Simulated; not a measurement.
## CaPd: what changed settings do

The reference input for the program (plane-wave DFT with PAW):

```yaml
crystal:
  lattice:
    - [3.50568548, 0.0, 0.0]
    - [0.0, 3.50568548, 0.0]
    - [0.0, 0.0, 3.50568548]
  atoms:
    - { symbol: Ca, position: [0.0, 0.0, 0.0] }
    - { symbol: Pd, position: [0.5, 0.5, 0.5] }
basis:
  ecutwfc: 420
kpoints:
  mp_grid: { grid: [6, 6, 6] }
hamiltonian:
  xc: pbe
scf:
  occupations: { method: gaussian, width: 0.1 }
output:
  forces: true
  stress: true
  eigenvalues: true
```

Command:

```bash
dft run input.yaml --threads 1 --pin off --max-ram 1331MiB --backend cpu --events-out ev --progress --plain --runs-dir out
```

The run converges in 8 SCF iterations on 20 irreducible k-points: pressure 2.06 GPa, no gap.

The inputs are trials, many of them unsound on purpose. Their numbers show the effect of the settings and aren't properties of the material. Each trial's input is given as a difference from the reference's; energies are extrapolated to zero smearing where there is one, and pressure is positive in compression.

Trial 1:

```diff
 basis:
-  ecutwfc: 420
+  ecutwfc: "23 Ry"
 kpoints:
-  mp_grid: { grid: [6, 6, 6] }
+  mp_grid: { grid: [2, 2, 2] }
 scf:
-  occupations: { method: gaussian, width: 0.1 }
+  occupations: { method: fermi_dirac }
+  convergence: { dr2_threshold: "1e-12 eV" }
+md:
+  timestep: 0.5
+  n_steps: 4
+  ensemble: nvt_nose_hoover
+  temperature: 2500
+  initial_velocities: maxwell_boltzmann
+  seed: 53
```

The trajectory runs its 4 steps, with temperatures 2500, 2500, 2499, 2498, 2496 K; at its end: pressure 7.33 GPa, largest force 0.036 eV/Å, no gap. It warns that the cutoff lies under the recommended one, 420 eV for these potentials.

Trial 2:

```diff
 crystal:
   atoms:
-    - { symbol: Pd, position: [0.5, 0.5, 0.5] }
+    - { symbol: Pd, position: [0.5, 0.5, 0.5], spin: 0.5 }
 scf:
+  lower_state_search: "off"
+  eigensolver: { kind: davidson, full_accuracy: true }
+  max_iter: 69
 output:
+  populations: true
+magnetization:
+  spin_polarized: true
+  magnetic_field: 100
```

The run converges in 15 SCF iterations on 20 irreducible k-points: pressure 2.06 GPa, no gap, cell moment 0.02 μB (in the typed magnetic field). It warns that the starting moments were lost.

Trial 3:

```diff
 scf:
+  n_extra_bands: 5
```

The run converges in 9 SCF iterations on 20 irreducible k-points: the reference's energy to 0.01 meV per atom, pressure 2.06 GPa, no gap.

Trial 4 (origin moved):

```diff
 crystal:
   atoms:
-    - { symbol: Ca, position: [0.0, 0.0, 0.0] }
-    - { symbol: Pd, position: [0.5, 0.5, 0.5] }
+    - { symbol: Ca, position: [0.127, 0.875, 0.601] }
+    - { symbol: Pd, position: [0.627, 1.375, 1.101] }
 kpoints:
-  mp_grid: { grid: [6, 6, 6] }
+  mp_grid: { grid: [2, 2, 2], shift: [0, 0, 0.5] }
+  band_path: { path: [[0, 0, 0], [0.5, 0, 0], [0.5, 0.5, 0.5]], npoints: 4 }
 scf:
+  eigensolver: { real_solve: false }
+  max_iter: 54
```

The run converges in 7 SCF iterations on 3 irreducible k-points: energy 409 meV per atom above the reference, pressure 5.74 GPa, no gap. It warns that the mesh lowers the symmetry.

Trial 5:

```diff
 basis:
-  ecutwfc: 420
+  ecutwfc: "20 Ry"
+  ecutrho_ratio: 4
 kpoints:
-  mp_grid: { grid: [6, 6, 6] }
+  mp_grid: { kspacing: 0.71 }
 scf:
+  lower_state_search: standard
```

The run converges in 7 SCF iterations on 4 irreducible k-points: energy 164 meV per atom above the reference, pressure -0.31 GPa, gap on the sampled k-points 2.56 eV (the reference is a metal, so it comes from the sampling or the changed settings). It warns that the cutoff lies under the recommended one, 420 eV for these potentials.

Trial 6 (atoms moved):

```diff
 crystal:
   atoms:
-    - { symbol: Ca, position: [0.0, 0.0, 0.0] }
-    - { symbol: Pd, position: [0.5, 0.5, 0.5] }
+    - { symbol: Ca, position: [0.0499168409, -0.0189111691, 0.0628078762] }
+    - { symbol: Pd, position: [0.4603742478, 0.4743715011, 0.5508814531] }
+  symmetry: { detect: true }
 basis:
-  ecutwfc: 420
+  ecutwfc: "9 Ha"
+  xc_grid: 2
 kpoints:
-  mp_grid: { grid: [6, 6, 6] }
+  mp_grid: { grid: [2, 4, 1], shift: [0.5, 0.5, 0] }
 scf:
+  max_iter: 30
+  convergence: { dr2_threshold: "1e-8 eV" }
```

The run converges in 8 SCF iterations on 4 irreducible k-points: energy 132 meV per atom above the reference, pressure -1.97 GPa (unreliable at so low a cutoff), largest force 0.176 eV/Å (unreliable too), gap on the sampled k-points 2.76 eV (the reference is a metal, so it comes from the sampling or the changed settings). It warns that the cutoff lies under the recommended one, 420 eV for these potentials; that the SCF threshold is loose for the stress.

Trial 7:

```diff
 basis:
-  ecutwfc: 420
+  ecutwfc: "11 Ha"
 hamiltonian:
-  xc: pbe
+  xc: lda
+  hubbard: { sites: [{ species: Pd, l: d, u_eff: 3.0 }] }
+  dispersion: d4
 scf:
-  occupations: { method: gaussian, width: 0.1 }
+  occupations: { method: fermi_dirac, width: "600 K" }
+  eigensolver: { mixed_precision: false }
+  max_iter: 59
+magnetization:
+  spin_polarized: true
+  initial_magnetization: 5.0
```

The run converges in 16 SCF iterations on 20 irreducible k-points: pressure -5.59 GPa, no gap, cell moment 0.00 μB. It warns that the cutoff lies under the recommended one, 420 eV for these potentials; that the dispersion damping is borrowed from another functional; that the count of filled bands differs between k-points; that the starting moments were lost. Under a U the state reached may not be the lowest.

Trial 8 (strained):

```diff
 crystal:
   lattice:
-    - [3.50568548, 0.0, 0.0]
-    - [0.0, 3.50568548, 0.0]
-    - [0.0, 0.0, 3.50568548]
+    - [3.6616543668, -0.0049649229, 0.0056704583]
+    - [-0.0049649229, 3.5171774354, -0.0164681009]
+    - [0.0056704583, -0.0164681009, 3.3526633447]
 basis:
-  ecutwfc: 420
+  ecutwfc: "47 Ry"
 kpoints:
-  mp_grid: { grid: [6, 6, 6] }
+  mp_grid: { grid: [2, 2, 2] }
 hamiltonian:
+  dispersion: d4
 output:
+  optics: { e_range: [0, 10], sigma: 0.2 }
```

The run converges in 10 SCF iterations on 8 irreducible k-points: pressure 4.96 GPa, no gap. It warns that optics were asked on partly filled bands.

Wall time of the runs with 2 atoms in the input: PBE single point (6 runs), 0.3 to 2.9 s each; PBE dynamics run, 1.6 s; LDA+D4+U single point, 5.4 s; PBE+D4 single point, 11 s. They ran on one thread (processor not recorded). This isn't a like-for-like benchmark. The program was a development build.
